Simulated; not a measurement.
Input of a run:

input.yaml

```yaml
crystal:
  lattice:
    - [3.99, 0.0, 0.0]
    - [0.0, 3.99, 0.0]
    - [0.0, 0.0, 5.01]
  atoms:
    - { symbol: Pb, position: [0.5, 0.0, 0.76] }
    - { symbol: Pb, position: [0.0, 0.5, 0.24] }
    - { symbol: O, position: [0.5, 0.5, 0.0] }
    - { symbol: O, position: [0.0, 0.0, 0.0] }
hamiltonian:
  xc: pbe
  pseudopotentials: { kind: paw }
kpoints:
  mp_grid: { grid: [7, 7, 6] }
scf:
  occupations: { method: gaussian, width: 0.029 }
output:
  forces: true
  stress: true
  eigenvalues: true
```

Potentials or basis: built-in PAW.

Run with:

```console
$ dft run input.yaml --threads 2 --pin off --max-ram 5632MiB --backend cpu --events-out ev --progress --plain --runs-dir out
```

Task: Estimate the pressure.

Result: 3.0 GPa.

Task: Predict the band gap on the k mesh.

Result: 1.41 eV, indirect (least direct gap 2.39 eV).

Task: Estimate the largest force.

Result: 0.010 eV/Å.

Stress tensor (GPa, compression positive):
```
3.36 0.00 0.00
0.00 3.36 0.00
0.00 0.00 2.21
```

Caveat: odd divisions of the mesh miss points on the zone boundary, where band edges often lie, so the gap on the mesh can be too wide; the pressure holds a Pulay correction of +0.3 GPa for the finite cutoff; spin-orbit coupling is left out, which as a rule narrows the gap of such compounds by several tenths of an eV. As with any semilocal functional, this PBE gap is likely too small.

Time and hardware: the PBE single point behind this (4 atoms in its input) took 5.9 s of wall time on 2 threads of Intel Xeon at 2.5 GHz (Skylake/Cascade Lake), with a peak memory of 0.39 GiB. The host was shared with other jobs. The program was a development build.
